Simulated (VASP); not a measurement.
A run of VASP 6.6.1 is set up as follows.

Contents of INCAR:

```
SYSTEM = Nb2GaC
PREC = Accurate
ENCUT = 520
EDIFF = 1E-7
ISMEAR = 0
SIGMA = 0.1
LREAL = .FALSE.
LASPH = .TRUE.
NELM = 60
ALGO = Normal
ISIF = 2
LWAVE = .FALSE.
LCHARG = .FALSE.
GGA = MK
LUSE_VDW = .TRUE.
AGGAC = 0.0
PARAM1 = 0.1234
PARAM2 = 1.0
LORBIT = 11
```

File KPOINTS:

```
regular mesh
0
G
  10 10 2
  0 0 0
```

The input POSCAR:

```
Nb2GaC
1.0
    3.1497489478      0.0000000000      0.0000000000
   -1.5748744739      2.7277626044      0.0000000000
    0.0000000000      0.0000000000     13.5969592300
Nb Ga C
4 2 2
Direct
    0.6666666667      0.3333333333      0.5905806100
    0.3333333333      0.6666666667      0.4094193900
    0.3333333333      0.6666666667      0.0905806100
    0.6666666667      0.3333333333      0.9094193900
    0.3333333333      0.6666666667      0.7500000000
    0.6666666667      0.3333333333      0.2500000000
    0.0000000000      0.0000000000      0.5000000000
    0.0000000000      0.0000000000      0.0000000000
```

Potentials or basis: VASP PAW PBE potentials, release 64 (Nb_sv, Ga_d, C).

The run is started by

```bash
$ cat potpaw_PBE.64/Nb_sv/POTCAR potpaw_PBE.64/Ga_d/POTCAR potpaw_PBE.64/C/POTCAR > POTCAR
$ mpirun -np 1 vasp_std > vasp.out
```

Question: What does it give for the pressure?

Answer: -3.6 GPa.

Question: Predict the band gap on the k mesh.

Answer: None (metal or under the smearing width).

Question: Estimate the largest force.

Answer: 0.408 eV/Å.

Forces on the atoms (eV/Å):
```
Nb   0.000  0.000 -0.408
Nb   0.000  0.000  0.408
Nb   0.000  0.000 -0.408
Nb   0.000  0.000  0.408
Ga   0.000  0.000  0.000
Ga   0.000  0.000  0.000
C    0.000  0.000  0.000
C    0.000  0.000  0.000
```

Caveat: the PAW data sets were made with another functional, which shifts forces and pressure a little.

Time and hardware: the VASP run behind this (8 atoms in its input) took 3.1 min of wall time on one MPI rank of Intel Xeon 6975P-C (Granite Rapids). The host was shared, so the time is rough.
